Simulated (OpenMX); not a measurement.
Input of an OpenMX 3.8.5 run:

Contents of ZrN.dat:

```
System.CurrrentDirectory             ./
System.Name                          ZrN
DATA.PATH                            ./DFT_DATA13
level.of.stdout                      1
level.of.fileout                     0
Species.Number                       2
<Definition.of.Atomic.Species
  Zr  Zr7.0-s3p2d1           Zr_PBE13
  N   N6.0-s2p2              N_PBE13
Definition.of.Atomic.Species>

Atoms.Number                         2
Atoms.SpeciesAndCoordinates.Unit     FRAC
<Atoms.SpeciesAndCoordinates
    1  Zr    0.5000000000    0.5000000000    0.5000000000   6.000  6.000
    2  N     0.0092231319    0.0000000000    0.0000000000   2.500  2.500
Atoms.SpeciesAndCoordinates>

Atoms.UnitVectors.Unit               Ang
<Atoms.UnitVectors
     0.0000000000    2.3000000000    2.3000000000
     2.3000000000    0.0000000000    2.3000000000
     2.3000000000    2.3000000000    0.0000000000
Atoms.UnitVectors>

scf.XcType                           GGA-PBE
scf.SpinPolarization                 off
scf.ElectronicTemperature            580.226
scf.energycutoff                     560.0
scf.maxIter                          100
scf.EigenvalueSolver                 band
scf.Kgrid                            7 7 7
scf.Mixing.Type                      rmm-diisk
scf.Init.Mixing.Weight               0.05
scf.Min.Mixing.Weight                0.001
scf.Max.Mixing.Weight                0.3
scf.Mixing.History                   25
scf.Mixing.StartPulay                8
scf.criterion                        1.0e-8
MD.Type                              nomd
scf.fixed.grid                       0.000000000000 0.000000000000 0.000000000000
```

Potentials or basis: OpenMX 2013 PBE set, Zr7.0-s3p2d1, N6.0-s2p2, grid cutoff 560 Ry.

The run is started by

```bash
$ openmx ZrN.dat -nt 1 > ZrN.std
```

Problem. Estimate the largest force.

Solution. 0.350 eV/Å.

Problem. Predict the band gap on the k mesh.

Solution. None (metal or under the smearing width).

Problem. Estimate the Mulliken charges.

Solution. Zr +0.83; N -0.83 e.

Forces in eV/Å, atoms in the order of the input:
```
Zr  -0.001  0.244  0.244
N    0.001 -0.247 -0.247
```

Caveat: the basis of atomic orbitals isn't converged, which shifts pressures, moduli and gaps.

A run of the PBE single point behind this (2 atoms in its input) took 46 s of wall time on one thread of Arm Neoverse V1. The host was shared with other jobs, which can slow a run.
